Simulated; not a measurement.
# K3Sb (Fm-3m): convergence test of the k-point mesh from a Python script

How fine a k-point mesh does K3Sb (Fm-3m) need? Wanted for K3Sb (Fm-3m): a convergence test of the k-point mesh.

Computed with the Python package of the program. Level of theory: DFT PBE, plane waves, PAW.

## Step 1: The system

The structure is cubic, space group Fm-3m (No. 225). The conventional cell has a = 8.493 Å, b = 8.493 Å, c = 8.493 Å, α = 90.00°, β = 90.00°, γ = 90.00°. K (site symmetry m-3m) is surrounded by 8 K at 3.68 Å. K (site symmetry -43m) has 4 K at 3.68 Å and 4 Sb at 3.68 Å as nearest neighbours. Around Sb (site symmetry m-3m) lie 8 K at 3.68 Å.

No structure file is read: the coordinates are typed or built in the script.

## Step 2: The script

Input file kconv_k3sb.py:

```python
# -*- coding: utf-8 -*-
"""Convergence of K3Sb with the k-point mesh."""

import csv
import warnings

import dft


def main():
    warnings.simplefilter("ignore", dft.DeckWarning)

    xtal = (
        dft.Lattice.fcc(8.493)
        .space_group(225)
        .atom("K", (0.5, 0.0, 0.0))
        .atom("K", (0.25, 0.25, 0.75))
        .atom("Sb", (0.0, 0.0, 0.0))
        .primitive()
    )

    calculation = (
        xtal.calculation()
        .functional(dft.Functional.PBE)
        .pseudopotentials("paw")
        .occupations("fixed")
        .scf(tolerance=1e-07)
        .band_table()
    )

    rows = []
    for value in [1.0, 0.6, 0.4, 0.3]:
        data = calculation.kpoints(spacing=value).run(threads=1, pin="off").report
        rows.append((value, data["free_energy_ev"] / len(data["lattice"]["sites"]), data["n_iterations"], data["gap_by_band_count_ev"], data["n_kpoints"]))

    with open("kconv.csv", "w", newline="") as handle:
        writer = csv.writer(handle)
        writer.writerow(["spacing (1/A)", "F/atom (eV)", "iterations", "gap by band count (eV)", "k-points"])
        writer.writerows([round(v, 5) if isinstance(v, float) else v for v in row] for row in rows)

    # differences from the last row
    for row in rows[:-1]:
        shift = 1000 * (row[1] - rows[-1][1])
        print(f"{row[0]}: {shift:+.2f} meV/atom" + ("  (within 5 meV)" if abs(shift) < 5 else ""))


if __name__ == "__main__":
    main()
```

## Step 3: The input behind the calls

The engine receives this input (first run):

```yaml
crystal:
  lattice:
    bravais: fcc
    a: 8.493
  space_group: 225
  atoms:
    - { symbol: K, position: [0.5, 0.0, 0.0] }
    - { symbol: K, position: [0.25, 0.25, 0.75] }
    - { symbol: Sb, position: [0.0, 0.0, 0.0] }
  reduce_to_primitive: true
kpoints:
  mp_grid:
    kspacing: 1.0
hamiltonian:
  xc: pbe
  pseudopotentials:
    kind: paw
scf:
  convergence:
    dr2_threshold: 1.0e-07
  occupations:
    method: fixed
output:
  eigenvalues: true
```

## Step 4: Launch

The run is started by

```sh
> python kconv_k3sb.py
```

The program printed:

```text
1.0: +89.48 meV/atom
0.6: +9.52 meV/atom
0.4: +1.44 meV/atom  (within 5 meV)
```

Run time: 6.2 s. Hardware: 1 thread, shared host.

It wrote kconv.csv:

```csv
spacing (1/A),F/atom (eV),iterations,gap by band count (eV),k-points
1.0,-2774.76049,6,0.6679,3
0.6,-2774.84045,6,0.73667,4
0.4,-2774.84852,6,0.74803,8
0.3,-2774.84997,6,0.75065,10
```

## Step 5: Inputs of later runs

The engine's inputs for the other runs:

Run 2, against run 1:

```diff
@@ -13 +13 @@
-    kspacing: 1.0
+    kspacing: 0.6
```

Run 3, against run 1:

```diff
@@ -13 +13 @@
-    kspacing: 1.0
+    kspacing: 0.4
```

Run 4, against run 1:

```diff
@@ -13 +13 @@
-    kspacing: 1.0
+    kspacing: 0.3
```

Lines on the test bed's own set-up are left out of the output.

A comment line of the script is reworded here; the code is as run.

## Step 6: The runs side by side

One row for each of the 4 runs:

| run | k spacing | energy from run 4 (meV/atom) | gap on the mesh (eV) | SCF cycles | CPU time (s) |
| --- | --- | --- | --- | --- | --- |
| 1 | 1 | 89.48 | 0.67 | 6 | 0.66 |
| 2 | 0.6 | 9.52 | 0.74 | 6 | 0.77 |
| 3 | 0.4 | 1.44 | 0.75 | 6 | 1.1 |
| 4 | 0.3 | 0.00 | 0.75 | 6 | 1.3 |

## Step 7: What came out

| quantity | value |
| --- | --- |
| runs compared | 4 |
| last run but one, from the last | +1.44 meV/atom |
| within 5 meV/atom of the last run from | 0.4 |

From a spacing of 0.4 (4×4×4) on it stays within 5 meV an atom of the value at a spacing of 0.3 (5×5×5); the first row (a spacing of 1.0 (2×2×2)) is off by 89.5 meV and the last but one by 1.44 meV. Notes:
- Shifts are counted from the finest mesh, which is itself no proven limit.
